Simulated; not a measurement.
Write the native input for the program that does the following.

```yaml
Task: relaxation of cell and atoms
Functional: PBEsol
Dispersion: D3(BJ)
Potentials_or_basis: built-in PAW
Cutoff: "420 eV (not typed: the program's choice for these potentials)"
k_mesh: 10 × 10 × 8
Occupations: fermi-dirac, width 0.05 eV
Spin: collinear spin, ferromagnetic start
Starting_moments: "[0.6, 4.0] μB"
```

MnRh:

```
CELL_PARAMETERS angstrom
2.77893 0.00000 0.00000
0.00000 2.77893 0.00000
0.00000 0.00000 3.56000
ATOMIC_POSITIONS crystal
Rh 0.50000 0.50000 0.50000
Mn 0.00000 0.00000 0.00000
```

The input as run:

input.yaml

```yaml
crystal:
  lattice:
    - [2.7789296501, 0.0, 0.0]
    - [0.0, 2.7789296501, 0.0]
    - [0.0, 0.0, 3.56]
  atoms:
    - { symbol: Rh, position: [0.5, 0.5, 0.5], spin: 0.6 }
    - { symbol: Mn, position: [0.0, 0.0, 0.0], spin: 4.0 }
hamiltonian:
  xc: pbesol
  pseudopotentials: { kind: paw }
  dispersion: d3bj
magnetization:
  spin_polarized: true
kpoints:
  mp_grid: { grid: [10, 10, 8] }
scf:
  occupations: { method: fermi_dirac, width: 0.05 }
output:
  forces: true
  stress: true
  eigenvalues: true
  write_density: true
  write_potential: true
  elf: true
  volumetric_format: npy
relax:
  f_tol: 0.01
  max_steps: 40
  cell: { stress_tol: 0.05 }
```

Potentials or basis: built-in PAW.

Command:

```console
$ dft run input.yaml --threads 2 --pin off --max-ram 5632MiB --backend cpu --events-out ev --progress --plain --runs-dir out
```

Results of the run:

```yaml
Relaxed_volume: 13.00 Å³/atom
Relaxed_cell: a = 2.965 Å, b = 2.965 Å, c = 2.956 Å, α = 90.00°, β = 90.00°, γ = 90.00°
Space_group_after_relaxing_to_0.05_Å: Pm-3m (No. 221)
Energy_gained_by_relaxing: 113.5 meV/atom
Ionic_steps: 15
Pressure_after_relaxing: 0.0 GPa
Band_gap_on_the_k_mesh: none (metal or under the smearing width)
Net_moment: 4.03 μB per cell
Absolute_moment: 4.07 μB per cell
Site_moments: Rh +0.61; Mn +3.29 μB
```

Caveat: the plane-wave basis is chosen anew once the cell has moved, so the energies of steps on either side of that aren't comparable; pairwise dispersion overbinds metals, which lowers pressure and volume; the PAW data sets come from PBE, with cores solved anew for the run's functional, which leaves a small shift of forces and pressure.

Run time: 2.9 min on 2 threads of Intel(R) Xeon(R) Processor @ 2.50GHz (Skylake/Cascade Lake), on a shared host, peak memory 0.45 GiB.
